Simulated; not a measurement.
## ZnS with an S vacancy — gradients around a point defect

Defect: an S vacancy, neutral cell, 35 atoms; a supercell of ZnS (space group P6_3mc) built from a structure deposited in the COD (the entry's cell lengths or inner coordinates differ somewhat from later room-temperature determinations), with all atoms left at the host's positions.

```yaml
crystal:
  lattice:
    - [5.71800, 3.30129, 0.00000]
    - [-5.71800, 3.30129, 0.00000]
    - [0.00000, 0.00000, 18.68999]
  atoms:
    - { symbol: Zn, position: [0.00000, 0.00000, 0.00000] }
    - { symbol: Zn, position: [0.33333, 0.66667, 0.00000] }
    - { symbol: Zn, position: [0.66667, 0.33333, 0.00000] }
    - { symbol: Zn, position: [0.00000, 0.00000, 0.50000] }
    - { symbol: Zn, position: [0.33333, 0.66667, 0.50000] }
    - { symbol: Zn, position: [0.66667, 0.33333, 0.50000] }
    - { symbol: Zn, position: [0.33333, 0.33333, 0.16667] }
    - { symbol: Zn, position: [0.66667, 0.00000, 0.16667] }
    - { symbol: Zn, position: [0.00000, 0.66667, 0.16667] }
    - { symbol: Zn, position: [0.33333, 0.00000, 0.66667] }
    - { symbol: Zn, position: [0.66667, 0.66667, 0.66667] }
    - { symbol: Zn, position: [0.00000, 0.33333, 0.66667] }
    - { symbol: Zn, position: [0.33333, 0.00000, 0.33333] }
    - { symbol: Zn, position: [0.66667, 0.66667, 0.33333] }
    - { symbol: Zn, position: [0.00000, 0.33333, 0.33333] }
    - { symbol: Zn, position: [0.33333, 0.33333, 0.83333] }
    - { symbol: Zn, position: [0.66667, 0.00000, 0.83333] }
    - { symbol: Zn, position: [0.00000, 0.66667, 0.83333] }
    - { symbol: S, position: [0.00000, 0.00000, 0.12500] }
    - { symbol: S, position: [0.33333, 0.66667, 0.12500] }
    - { symbol: S, position: [0.66667, 0.33333, 0.12500] }
    - { symbol: S, position: [0.00000, 0.00000, 0.62500] }
    - { symbol: S, position: [0.33333, 0.66667, 0.62500] }
    - { symbol: S, position: [0.66667, 0.33333, 0.62500] }
    - { symbol: S, position: [0.33333, 0.33333, 0.29167] }
    - { symbol: S, position: [0.66667, 0.00000, 0.29167] }
    - { symbol: S, position: [0.00000, 0.66667, 0.29167] }
    - { symbol: S, position: [0.33333, 0.00000, 0.79167] }
    - { symbol: S, position: [0.66667, 0.66667, 0.79167] }
    - { symbol: S, position: [0.00000, 0.33333, 0.79167] }
    - { symbol: S, position: [0.66667, 0.66667, 0.45833] }
    - { symbol: S, position: [0.00000, 0.33333, 0.45833] }
    - { symbol: S, position: [0.33333, 0.33333, 0.95833] }
    - { symbol: S, position: [0.66667, 0.00000, 0.95833] }
    - { symbol: S, position: [0.00000, 0.66667, 0.95833] }
```

Atom numbers follow the list; atoms alike are taken as one site, whose name carries the number of the first.

The vacancy sits at fractional position (0.3333, 0.0000, 0.4583).

Method: Kohn–Sham DFT, PBE, plane waves and PAW, scalar-relativistic, collinear spin, 420 eV cutoff, Γ-centred 3×3×1 k-points, Fermi–Dirac smearing 0.01 eV. Start moments as typed (μB): 0 0 0 0.5 0.5 0.5 0 0 0 0 0 0 0.5 0 0 0 0 0 0 0 0 0 0 0 0 0 0 0 0 0 0 0 0 0 0 by atom.

C_Q = eQV_zz/h, which is 24.18 MHz for Q = 1 b and V_zz = 10²¹ V/m²; η = (V_xx − V_yy)/V_zz.

Moments used: Q(67Zn) = 122.0 mb; Q(33S) = -69.40 mb.

The last gradient column comes from a run on the pure host: its own cell of 12 atoms at the same lattice, PBE, 8×8×2 k-points, atoms as given. Small differences can come from the two k-meshes.

Q: What gradients do the nuclei at and around the defect feel?

A: The start moments die out, and the cell ends without spin.

| site | atoms alike | distance (Å) | to the next image (Å) | V_zz (10²¹ V/m²) | η | C_Q (MHz) | V_zz (η) in the pure host |
| --- | --- | --- | --- | --- | --- | --- | --- |
| Zn4 | 3 | 2.33 | 4.47 | 5.40 | 0.02 | 15.9 | -0.079 (0.00) |
| Zn13 | 1 | 2.34 | 7.00 | 5.44 | 0.00 | 16.1 | 0.055 (0.00) |
| S31 | 2 | 3.81 | 3.81 | -1.15 | 0.00 | 1.93 | 0.056 (0.00) |
| S25 | 3 | 3.81 | 5.39 | 0.93 | 0.07 | -1.57 | 0.030 (0.00) |
| S22 | 3 | 3.81 | 5.39 | 1.05 | 0.17 | -1.77 | 0.15 (0.00) |
| Zn10 | 1 | 3.89 | 7.67 | 0.032 | 0.00 | 0.093 | 0.095 (0.00) |
| Zn1 | 3 | 8.84 | 9.63 | -0.061 | 0.05 | -0.179 | -0.079 (0.00) |
| S33 | 3 | 9.60 | 9.60 | 0.12 | 0.19 | -0.207 | 0.056 (0.00) |

The nearest sites are listed, then the nearest (where missing) and the farthest of each element: 8 of 15 sites, with |V_zz| up to 0.22 on the others.

Against the pure host, among the host's own atoms, the gradient tensor moves most on Zn13 at 2.34 Å, by 5.39 along its most changed direction (V_zz from 0.055 to 5.44); on S33, the farthest listed (9.60 Å), it moves by 0.07. On Zn4 the largest value lies along another axis than in the host, so the two V_zz can't be compared directly. On S31 the defect's part outweighs the host's, and V_zz turns sign along the same axis.

The defect repeats with the cell of 35 atoms, so it feels its images. S31, Zn1 and S33 lie about as near to a second image as to the first, so V_zz and η there (zeros too) aren't those beside a lone defect.  The neighbours have not yet relaxed around the defect (largest force 0.67 eV/Å), and relaxing can change the values around it severalfold.

Time and hardware: of two timed runs behind this (inputs of 12 to 35 atoms), the shorter needed 34 s of wall time and the longer 77 s, on 1 to 4 threads of Arm Neoverse N1 or Intel Xeon Platinum 8375C (Ice Lake). Launch command of the longer: `dft run input.yaml --threads 1 --pin off --max-ram 3072MiB --backend cpu --events-out ev --progress --plain --runs-dir out`. The machines were shared, and the program was a development build.
